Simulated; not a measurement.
## An input for Si

We look at Si: a measured crystal structure (space group Fd-3m), with 2 atoms per cell. Source: COD entry 9013107, which need not be the ambient phase.

Theory: DFT, PBE, PAW, plane waves, scalar-relativistic.

```yaml
crystal:
  lattice:
    - [0.0, 2.724, 2.724]
    - [2.724, 0.0, 2.724]
    - [2.724, 2.724, 0.0]
  atoms:
    - { symbol: Si, position: [0.5, 0.5, 0.5] }
    - { symbol: Si, position: [0.75, 0.75, 0.75] }
hamiltonian:
  xc: pbe
  pseudopotentials: { kind: paw }
basis:
  ecutwfc: 420
kpoints:
  mp_grid: { grid: [8, 8, 8] }
scf:
  occupations: { method: fermi_dirac, width: 0.05 }
  lower_state_search: "off"
  mixing: { betta: 0.3 }
output:
  forces: true
  stress: true
```

Gaps of semilocal functionals run low against measured ones.

Launched as:
```sh
dft run input.yaml --threads 2 --pin off --max-ram 5120MiB --backend cpu --events-out ev --progress --plain --runs-dir out
```

Machine: 2 threads of Arm Neoverse V2, with other jobs on the host.

Question: Does the program run this input?

Answer: No, it refuses it: YAML parse error: error: line 19 column 13: unknown field `betta`, expected one of algorithm, preconditioner, beta, beta_mag, beta_mag_transverse, tau, ndim, q_tf, eps_inf, rho_ref, vacuum_switching, restart, globalisation, spin_hold, negative_modes [...]

Question: What has to change?

Answer: The fault: misspelt key scf.mixing.betta. The key is scf.mixing.beta. Without it the same cell converges in 6 iterations, with a gap of 0.63 eV on the k-mesh.
